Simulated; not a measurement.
**BeS: what symmetry allows forces and stress to be**

```xyz
2
Lattice="0.0485 2.5311 2.5311 2.5311 0.0485 2.5311 2.5311 2.5311 0.0485" Properties=species:S:1:pos:R:3 pbc="T T T"
Be    0.0608    0.0608    0.0608
S     3.7722    3.7722    3.7722
```

Computed with DFT PBE, scalar-relativistic, plane waves, PAW.

Settings: cutoff 420 eV, Γ-centred mesh 8×8×8 on the computed 2-atom cell, Gaussian smearing of 0.02 eV; no spin polarisation.

This distorted cell has space group R3m, with 6 operations.

Question: Without a calculation: in which directions can each atom feel a force?

Answer: A force must be left unchanged by every operation that keeps its atom in place, so it lies in the space that those operations leave fixed. Atoms that the group maps onto each other feel forces of one size.
```tsv
atom	site symmetry	operations at the site	equivalent to atom	allowed force (Cartesian)
Be1	3m	6	1	along (0.58, 0.58, 0.58)
S2	3m	6	2	along (0.58, 0.58, 0.58)
```

That leaves 2 independent force components of 6, tied by 1 condition that the forces sum to zero, so 1 remains. A relaxation in this cell that keeps the symmetry moves the atoms in these directions alone.

Question: And the stress tensor?

Answer: It must be invariant under the point group, which leaves 2 independent components: xx = yy, xx = zz, yy = zz, yz = xz, yz = xy, xz = xy.

Question: Do the computed values obey this?

Answer: Yes. Forces (eV/Å):
```
Be1 -0.434 -0.434 -0.434
S2   0.434  0.434  0.434
```

Stress (GPa, compression positive, xx yy zz yz xz xy): -4.51 -4.51 -4.51 -0.94 -0.94 -0.94. The program imposes the same operations on density, forces and stress, so this confirms the analysis and is no independent test of the calculation.

Run time: the PBE single point behind this (2 atoms in its input) needed 1.1 s of wall time on one thread (processor not recorded). The program was a development build.
